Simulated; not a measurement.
Crystal: EuNi2As2.

```
CELL_PARAMETERS angstrom
-2.04372 2.04372 5.06339
2.04372 -2.04372 5.06339
2.04372 2.04372 -5.06339
ATOMIC_POSITIONS crystal
Eu 0.00000 0.00000 0.00000
As 0.36460 0.36460 0.00000
As 0.63540 0.63540 0.00000
Ni 0.25000 0.75000 0.50000
Ni 0.75000 0.25000 0.50000
```

The cell is a database's computed one.

```yaml
Program: an electronic-structure code
Task: single point
Functional: PBEsol
Potentials_or_basis: built-in PAW
Cutoff: "420 eV (not typed: the program's choice for these potentials)"
k_mesh: 9 × 9 × 9
Occupations: fermi-dirac, width 0.05 eV
Spin: collinear spin, ferromagnetic start
Starting_moments: "[7.0, 0.0, 0.0, 1.0, 1.0] μB"
```

On this cell: pressure -3.7 GPa; largest force 0.118 eV/Å; net moment 6.81 μB per cell; site moments Eu +6.66; As -0.01; Ni -0.00 μB; band gap on the k mesh none (metal or under the smearing width).

The same run follows on a disturbed copy (atoms moved at random, drawn with an rms of 0.05 Å):

```
Eu As Ni
1.0
    -2.04372    2.04372    5.06339
     2.04372   -2.04372    5.06339
     2.04372    2.04372   -5.06339
Eu As Ni
1 2 2
Direct
  0.00999 0.00101 0.00712
  0.36691 0.36632 0.99838
  0.61865 0.63778 0.99191
  0.24943 0.75387 0.49961
  0.74549 0.24890 0.48692
```

Q: What changes?

A: The energy (extrapolated to zero smearing) moves by +6.3 meV/atom; pressure -4.2 GPa; largest force 0.604 eV/Å; net moment 6.78 μB per cell; site moments Eu +6.64; As -0.01; Ni -0.01 μB; band gap on the k mesh none (metal or under the smearing width).

Forces in eV/Å, atoms in the order of the input:
```
Eu   0.045 -0.256 -0.016
As   0.105 -0.181 -0.043
As  -0.280  0.439  0.306
Ni  -0.077 -0.229 -0.077
Ni   0.207  0.227 -0.169
```

Stress tensor (GPa, compression positive):
```
-4.43 -0.02  0.48
-0.02 -4.15 -0.76
 0.48 -0.76 -4.09
```

Caveats: spin-orbit coupling is left out, which moves the levels of the heavy elements; without U or exact exchange the f levels are misplaced, which can close gaps and shift moments and volumes; the PAW data sets come from PBE, with cores solved anew for the run's functional, which leaves a small shift of forces and pressure.

Cost: of two timed runs behind this (PBEsol single point; inputs of 5 atoms), the shorter needed 47 s of wall time and the longer 9.9 min, on 2 threads of Arm Neoverse V2. Launch command: `dft run input.yaml --threads 2 --pin off --max-ram 5632MiB --backend cpu --events-out ev --progress --plain --runs-dir out`. The hosts were shared, so the times are rough. The program was a development build.
